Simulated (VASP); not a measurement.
# AlHO2 (Pnma) in VASP: electric field gradients with PBE

Aim: the electric field gradients of AlHO2 with PBE.

Program: VASP 6.6.1. These are calculated values, not measurements. Logs are shortened: lines on timing, memory, paths and dates and some standing lists are left out, and cuts for length are marked.

## Step 1: Starting point

The structure is orthorhombic, space group Pnma (No. 62). The conventional cell has a = 9.421 Å, b = 2.845 Å, c = 4.401 Å, α = 90.00°, β = 90.00°, γ = 90.00°. Al (site symmetry m) has 6 O at 1.85 to 1.98 Å as nearest neighbours. Around H (site symmetry m) lie 1 O at 0.99 Å. O (site symmetry m) has 1 H at 1.69 Å and 3 Al at 1.85 to 1.86 Å as nearest neighbours. O (site symmetry m) is surrounded by 1 H at 0.99 Å.

## Step 2: Electric field gradients, PBE

Input file INCAR:

```
SYSTEM = AlHO2
ALGO = Fast
EDIFF = 1E-8
ENCUT = 520
GGA = PE
ISIF = 2
ISMEAR = -1
LASPH = .True.
LCHARG = .False.
LEFG = .True.
LREAL = Auto
LWAVE = .False.
NBANDS = 46
NELM = 100
PREC = Accurate
SIGMA = 0.02
```

Input file KPOINTS:

```
k-points
0
Gamma
  3 7 5
  0 0 0
```

Input file POSCAR:

```
AlHO2
1.0
    9.4210000000      0.0000000000      0.0000000000
    0.0000000000      2.8450000000      0.0000000000
    0.0000000000      0.0000000000      4.4010000000
Al H O
4 4 8
Direct
    0.8554000000      0.2500000000      0.0451000000
    0.1446000000      0.7500000000      0.9549000000
    0.6446000000      0.7500000000      0.5451000000
    0.3554000000      0.2500000000      0.4549000000
    0.0876000000      0.2500000000      0.4095000000
    0.9124000000      0.7500000000      0.5905000000
    0.4124000000      0.7500000000      0.9095000000
    0.5876000000      0.2500000000      0.0905000000
    0.1989000000      0.2500000000      0.7120000000
    0.8011000000      0.7500000000      0.2880000000
    0.3011000000      0.7500000000      0.2120000000
    0.6989000000      0.2500000000      0.7880000000
    0.0532000000      0.2500000000      0.1970000000
    0.9468000000      0.7500000000      0.8030000000
    0.4468000000      0.7500000000      0.6970000000
    0.5532000000      0.2500000000      0.3030000000
```

Potentials or basis: VASP PAW PBE potentials, release 64 (Al, H, O).

Command:

```bash
$ cat potpaw_PBE.64/Al/POTCAR potpaw_PBE.64/H/POTCAR potpaw_PBE.64/O/POTCAR > POTCAR
$ mpirun -np 1 vasp_std > vasp.out
```

OUTCAR:

```text
SYSTEM = AlHO2
   EDIFF = 1E-8
   ENCUT = 520
   GGA = PE
   ISIF = 2
   ISMEAR = -1
   LASPH = .True.
   LREAL = Auto
   NELM = 100
   PREC = Accurate

 ion  position               nearest neighbor table
   1  0.855  0.250  0.045-  10 1.85  10 1.85  12 1.86  14 1.97  14 1.97  13 1.98   2 3.10   2 3.10
                             3 3.29   3 3.29   3 3.29   3 3.29
   2  0.145  0.750  0.955-   9 1.85   9 1.85  11 1.86  13 1.97  13 1.97  14 1.98   1 3.10   1 3.10
                             4 3.29   4 3.29   4 3.29   4 3.29
   3  0.645  0.750  0.545-  12 1.85  12 1.85  10 1.86  16 1.97  16 1.97  15 1.98   4 3.10   4 3.10
                             1 3.29   1 3.29   1 3.29   1 3.29
   4  0.355  0.250  0.455-  11 1.85  11 1.85   9 1.86  15 1.97  15 1.97  16 1.98   3 3.10   3 3.10
                             2 3.29   2 3.29   2 3.29   2 3.29
   5  0.088  0.250  0.410-  13 0.99
   6  0.912  0.750  0.590-  14 0.99
   7  0.412  0.750  0.910-  15 0.99
   8  0.588  0.250  0.090-  16 0.99
   9  0.199  0.250  0.712-   2 1.85   2 1.85   4 1.86
  10  0.801  0.750  0.288-   1 1.85   1 1.85   3 1.86
  11  0.301  0.750  0.212-   4 1.85   4 1.85   2 1.86
  12  0.699  0.250  0.788-   3 1.85   3 1.85   1 1.86
  13  0.053  0.250  0.197-   5 0.99   2 1.97   2 1.97   1 1.98
  14  0.947  0.750  0.803-   6 0.99   1 1.97   1 1.97   2 1.98
  15  0.447  0.750  0.697-   7 0.99   4 1.97   4 1.97   3 1.98
  16  0.553  0.250  0.303-   8 0.99   3 1.97   3 1.97   4 1.98

  LATTYP: Found a simple orthorhombic cell.
 ALAT       =     2.8450000000
 B/A-ratio  =     1.5469244288
 C/A-ratio  =     3.3114235501

  Lattice vectors:

 A1 = (   0.0000000000,   2.8450000000,   0.0000000000)
 A2 = (   0.0000000000,   0.0000000000,   4.4010000000)
 A3 = (   9.4210000000,   0.0000000000,   0.0000000000)

Analysis of symmetry for initial positions (statically):
=====================================================================
 Subroutine PRICEL returns:
 Original cell was already a primitive cell.

 Routine SETGRP: Setting up the symmetry group for a
 simple orthorhombic supercell.

 Subroutine GETGRP returns: Found  8 space group operations
 (whereof  2 operations were pure point group operations)
 out of a pool of  8 trial point group operations.

[... 1330 lines left out ...]

  FORCE on cell =-STRESS in cart. coord.  units (eV):
  Direction    XX          YY          ZZ          XY          YZ          ZX
  --------------------------------------------------------------------------------------
  -------------------------------------------------------------------------------------
  Total        4.2232315      4.4731667      6.0499478      0.0000000      0.0000000      0.0000000
  in kB       57.3620721     60.7568187     82.1734588      0.0000000      0.0000000      0.0000000
  external PRESSURE =      66.7641165 kB  Pullay stress =       0.0000000 kB

 VOLUME and BASIS-vectors are now :
 -----------------------------------------------------------------------------
  energy-cutoff  :      520.00
  volume of cell :      117.96
      direct lattice vectors                 reciprocal lattice vectors
     9.421000000  0.000000000  0.000000000     0.106145844  0.000000000  0.000000000
     0.000000000  2.845000000  0.000000000     0.000000000  0.351493849  0.000000000
     0.000000000  0.000000000  4.401000000     0.000000000  0.000000000  0.227221086

 POSITION                                       TOTAL-FORCE (eV/Angst)
 -----------------------------------------------------------------------------------
      8.05872      0.71125      0.19849         0.042406      0.000000      0.019438
      1.36228      2.13375      4.20251        -0.042406      0.000000     -0.019438
      6.07278      2.13375      2.39899        -0.042406      0.000000      0.019438
      3.34822      0.71125      2.00201         0.042406      0.000000     -0.019438
      0.82528      0.71125      1.80221         0.203877      0.000000      0.578324
      8.59572      2.13375      2.59879        -0.203877      0.000000     -0.578324
[... 8 lines left out ...]
      4.20930      2.13375      3.06750         0.126689     -0.000000     -0.362373
      5.21170      0.71125      1.33350        -0.126689      0.000000      0.362373
 -----------------------------------------------------------------------------------
    total drift:                                0.000000     -0.000000      0.000000

  FREE ENERGIE OF THE ION-ELECTRON SYSTEM (eV)
  ---------------------------------------------------
  free  energy   TOTEN  =      -104.7919313355 eV

  energy  without entropy=     -104.7919313355  energy(sigma->0) =     -104.79193134

 Electric field gradients (V/A^2)
---------------------------------------------------------------------
 ion       V_xx      V_yy      V_zz      V_xy      V_xz      V_yz
---------------------------------------------------------------------
   1       8.030    -8.228     0.198    -0.000    -2.323     0.000
   2       8.030    -8.228     0.198     0.000    -2.323    -0.000
   3       8.030    -8.228     0.198    -0.000     2.323    -0.000
   4       8.030    -8.228     0.198    -0.000     2.323     0.000
   5     -11.271   -15.563    26.835     0.000    12.586    -0.000
   6     -11.271   -15.563    26.835     0.000    12.586     0.000
[... 8 lines left out ...]
  15     -27.314   -45.636    72.950    -0.000   -31.995     0.000
  16     -27.314   -45.636    72.950    -0.000   -31.995     0.000
---------------------------------------------------------------------

 Electric field gradients after diagonalization (V/A^2)
 (convention: |V_zz| > |V_xx| > |V_yy|)
----------------------------------------------------------------------
 ion       V_xx      V_yy      V_zz     asymmetry (V_yy - V_xx)/ V_zz
----------------------------------------------------------------------
   1      -8.228    -0.439     8.667       0.899
   2      -8.228    -0.439     8.667       0.899
   3      -8.228    -0.439     8.667       0.899
   4      -8.228    -0.439     8.667       0.899
   5     -15.563   -15.053    30.616       0.017
   6     -15.563   -15.053    30.616       0.017
[... 8 lines left out ...]
  15     -45.636   -36.654    82.290       0.109
  16     -45.636   -36.654    82.290       0.109
----------------------------------------------------------------------

           NMR quadrupolar parameters

 Cq : quadrupolar parameter    Cq=e*Q*V_zz/h
 eta: asymmetry parameters     (V_yy - V_xx)/ V_zz
 Q  : nuclear electric quadrupole moment in mb (millibarn)
----------------------------------------------------------------------
 ion       Cq(MHz)       eta       Q (mb)
----------------------------------------------------------------------
   1       0.021       0.899       1.000
   2       0.021       0.899       1.000
   3       0.021       0.899       1.000
   4       0.021       0.899       1.000
   5       0.074       0.017       1.000
   6       0.074       0.017       1.000
[... 8 lines left out ...]
  15       0.199       0.109       1.000
  16       0.199       0.109       1.000
----------------------------------------------------------------------
```

OSZICAR:

```text
N       E                     dE             d eps       ncg     rms          rms(c)
DAV:   1     0.305559903355E+03    0.30556E+03   -0.34282E+04  2208   0.133E+03
DAV:   2    -0.974139223045E+02   -0.40297E+03   -0.38951E+03  2710   0.295E+02
DAV:   3    -0.115510169426E+03   -0.18096E+02   -0.18029E+02  2832   0.641E+01
DAV:   4    -0.115664385388E+03   -0.15422E+00   -0.15406E+00  2712   0.671E+00
[... 10 lines left out ...]
RMM:  15    -0.104791931415E+03   -0.12769E-05   -0.16632E-05  2847   0.164E-02    0.439E-03
RMM:  16    -0.104791931322E+03    0.92745E-07   -0.31213E-06  2785   0.778E-03    0.128E-03
RMM:  17    -0.104791931315E+03    0.73383E-08   -0.68009E-07  2801   0.303E-03    0.112E-03
RMM:  18    -0.104791931328E+03   -0.13122E-07   -0.12226E-07  2474   0.131E-03    0.607E-04
RMM:  19    -0.104791931336E+03   -0.78639E-08   -0.44539E-08  2259   0.826E-04
   1 F= -.10479193E+03 E0= -.10479193E+03  d E =-.196680E-12
```

stdout:

```text
POSCAR found type information on POSCAR AlH O
 POSCAR found :  3 types and      16 ions
 scaLAPACK will be used
 LDA part: xc-table for (Slater+PW92), standard interpolation
 POSCAR, INCAR and KPOINTS ok, starting setup
 FFT: planning ... GRIDC
 FFT: planning ... GRID_SOFT
 FFT: planning ... GRID
 WAVECAR not read
 entering main loop
ion   1

ion   2

ion   3

ion   4

ion   5

ion   6

ion   7

ion   8

ion   9

ion  10

ion  11

ion  12

ion  13

ion  14

ion  15

ion  16
```

Run time: 2.7 min. Hardware: 1 thread of Intel Xeon Platinum 8488C (Sapphire Rapids), shared host; peak memory 0.27 GiB.

What came out:

```yaml
Free_energy: -104.7919 eV
Pressure: 6.7 GPa
Largest_force: 0.613 eV/Å
Band_gap_on_the_k_mesh: 5.75 eV, direct
```

Forces in eV/Å, atoms in the order of the input:
```
Al   0.042  0.000  0.019
Al  -0.042  0.000 -0.019
Al  -0.042  0.000  0.019
Al   0.042  0.000 -0.019
H    0.204  0.000  0.578
H   -0.204  0.000 -0.578
H   -0.204  0.000  0.578
H    0.204  0.000 -0.578
O   -0.057  0.000 -0.140
O    0.057  0.000  0.140
O    0.057  0.000 -0.140
O   -0.057  0.000  0.140
O   -0.127  0.000 -0.362
O    0.127  0.000  0.362
O    0.127  0.000 -0.362
O   -0.127  0.000  0.362
```

Levels at points of the mesh, in eV from the valence-band top:
| k point | band 28 | band 29 | band 30 | band 31 | band 32 | band 33 | band 34 | band 35 | band 36 | band 37 |
| --- | --- | --- | --- | --- | --- | --- | --- | --- | --- | --- |
| (0.00, 0.00, 0.00) | -0.76 | -0.65 | -0.33 | -0.28 | 0.00 | 5.75 | 8.28 | 8.42 | 8.93 | 9.23 |

Electric field gradients, principal values (V/Å²):
| atom | Vxx | Vyy | Vzz |
| --- | --- | --- | --- |
| 1 Al | -0.439 | -8.228 | 8.667 |
| 2 Al | -0.439 | -8.228 | 8.667 |
| 3 Al | -0.439 | -8.228 | 8.667 |
| 4 Al | -0.439 | -8.228 | 8.667 |
| 5 H | -15.053 | -15.563 | 30.616 |
| 6 H | -15.053 | -15.563 | 30.616 |
| 7 H | -15.053 | -15.563 | 30.616 |
| 8 H | -15.053 | -15.563 | 30.616 |
| 9 O | 9.270 | 21.015 | -30.285 |
| 10 O | 9.270 | 21.015 | -30.285 |
| 11 O | 9.270 | 21.015 | -30.285 |
| 12 O | 9.270 | 21.015 | -30.285 |
| 13 O | -36.654 | -45.636 | 82.290 |
| 14 O | -36.654 | -45.636 | 82.290 |
| 15 O | -36.654 | -45.636 | 82.290 |
| 16 O | -36.654 | -45.636 | 82.290 |

Caveat: an odd mesh through Γ misses points on the zone boundary, where band edges often lie.
